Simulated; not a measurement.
The calculation used DFT PBE, scalar-relativistic, plane waves, PAW. All cells share a 420 eV cutoff and Γ-centred k meshes spaced about 0.3 Å⁻¹ or finer (0.25 for metals, 2π included). No spin polarisation.

A is a structure of Ca3GeO on record, a cell as deposited in COD. B is the lowest cell that a search over 34 trial structures found without seeing A, relaxed at this level.

A.

```
Ca Ge O
1.0
     4.72800    0.00000    0.00000
     0.00000    4.72800    0.00000
     0.00000    0.00000    4.72800
Ca Ge O
3 1 1
Direct
  0.50000 0.50000 0.00000
  0.00000 0.50000 0.50000
  0.50000 0.00000 0.50000
  0.00000 0.00000 0.00000
  0.50000 0.50000 0.50000
```

B.

```
Ca Ge O
1.0
     4.73555    0.00000    0.00000
     0.00000    4.73555    0.00000
     0.00000    0.00000    4.73555
Ca Ge O
3 1 1
Direct
  0.50000 0.00000 0.00000
  0.00000 0.50000 0.00000
  0.00000 0.00000 0.50000
  0.50000 0.50000 0.50000
  0.00000 0.00000 0.00000
```

Task: Did the search find A's structure, and how do the energies compare once A is relaxed?

Result: A relaxes into the same structure; its volume changes by 0.5 % to 21.24 Å³/atom. The two are level, and the search found it.

Some structure types and database cells were kept out of the candidates from the start, so a known form may be missing.

Cost: 3 of the runs behind this (PBE cell relaxation; inputs of 5 atoms) needed 24 to 56 s of wall time each, on one thread of Arm Neoverse V1. Launch command: `dft run input.yaml --threads 1 --pin off --max-ram 2560MiB --backend cpu --events-out ev --progress --plain --runs-dir out`. The hosts were shared, and the program was a development build.
